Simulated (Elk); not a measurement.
Which element?

Cell vectors (Å):

```
2.8810 0.0000 0.0000
0.0000 2.8810 0.0000
0.0000 0.0000 2.8810
```

```tsv
atom	a	b	c
X	0.0000	0.0000	0.0000
Ni	0.5000	0.5000	0.5000
```

All numbers below come from LDA, all-electron APW+lo in Elk 11.2.3 with local patches, scalar-relativistic. k mesh 16×16×16, line width of 0.136 eV, RKmax 7.5.

Independent-particle optical response of a crystal from Kohn-Sham bands on the k mesh, Lorentzian lines, Drude term, no local fields or excitons; Cartesian axes as in the cell vectors.

```json
{
 "Line width": "0.1361 eV",
 "Further gaussian width": "0.3 eV"
}
```

| photon energy (eV) | dielectric imag xx |
| --- | --- |
| 0.8 | 19.99 |
| 1.6 | 6.83 |
| 2.4 | 12.5 |
| 3.2 | 8.69 |
| 4 | 10.03 |
| 4.8 | 9.91 |
| 5.6 | 9.88 |
| 6.4 | 7.58 |
| 7.2 | 6.06 |
| 8 | 5.25 |
| 8.8 | 3.8 |
| 9.6 | 2.83 |
| 10.4 | 2.16 |
| 11.2 | 1.97 |
| 12 | 1.56 |
| 12.8 | 1.13 |
| 13.6 | 0.95 |
| 14.4 | 0.85 |
| 15.2 | 0.8 |
| 16 | 0.71 |
| 16.8 | 0.65 |
| 17.6 | 0.64 |
| 18.4 | 0.59 |
| 19.2 | 0.5 |
| 20 | 0.51 |

Task: All X atoms are one element. Which one was computed?

Result: Al; the crystal is AlNi (Pm-3m).

Known limits: this read-out of Elk was held against a second program or published values on a few crystals only; spectra summed at the mesh points alone.

Cost: a run of the Elk calculation behind this (2 atoms in its input) needed 7.8 s of wall time on one thread of Arm Neoverse V2. Launch command: `OMP_NUM_THREADS=1 elk`. The host was shared, so the time is rough.
